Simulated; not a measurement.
Input of a run:

Contents of input:

```
crystal:
  lattice:
    - [2.538121, 0.0, 0.0]
    - [0.0, 2.538121, 0.0]
    - [0.0, 0.0, 2.538121]
  atoms:
    - { symbol: O, position: [0.0, 0.0, 0.0] }
    - { symbol: Li, position: [0.5, 0.5, 0.5] }
hamiltonian:
  xc: hse06
  pseudopotentials: { kind: paw }
kpoints:
  mp_grid: { grid: [8, 8, 8] }
  band_path:
    path:
      - [[0.0, 0.0, 0.0], [0.0, 0.5, 0.0], [0.5, 0.5, 0.0], [0.0, 0.0, 0.0], [0.5, 0.5, 0.5], [0.0, 0.5, 0.0]]
      - [[0.5, 0.5, 0.0], [0.5, 0.5, 0.5]]
    npoints: 4
scf:
  occupations: { method: fermi_dirac, width: 0.05 }
  n_extra_bands: 6
output:
  forces: true
  stress: true
  eigenvalues: true
  fatbands: false
```

Estimate the band gap on the k mesh.

none (metal or under the smearing width).

What does it give for the pressure?

-8.4 GPa.

Levels at the corners of the path, in eV from the Fermi level:
```
point  band 2  band 3  band 4  band 5  band 6  band 7  band 8  band 9
    Γ  -19.67   -0.33   -0.33   -0.33   10.03   18.58   18.58   22.61
    X  -18.77   -4.90    0.51    0.51   10.95   16.54   20.88   20.88
    M  -17.70   -4.27   -4.27    1.19   13.35   15.75   15.75   21.14
    Γ  -19.67   -0.33   -0.33   -0.33   10.03   18.58   18.58   22.61
    R  -16.82   -2.78   -2.78   -2.78   11.14   11.14   11.14   26.59
    X  -18.77   -4.90    0.51    0.51   10.95   16.54   20.88   20.88
    M  -17.70   -4.27   -4.27    1.19   13.35   15.75   15.75   21.14
    R  -16.82   -2.78   -2.78   -2.78   11.14   11.14   11.14   26.59
```

Caveat: the pressure holds a Pulay correction of +0.6 GPa for the finite cutoff; an odd number of electrons without spin polarisation forces a metal; a magnetic or distorted state may lie lower; the PAW data sets come from PBE, with cores solved anew for the run's functional, which leaves a small shift of forces and pressure; the thresholds are loose for stress.

Timing: the HSE06 band structure behind this (2 atoms in its input) took 41 s of wall time on one NVIDIA H100 GPU, with 2 threads of AMD EPYC 7R13 (Zen 3). The host was shared, so the time is rough. The program was a development build.
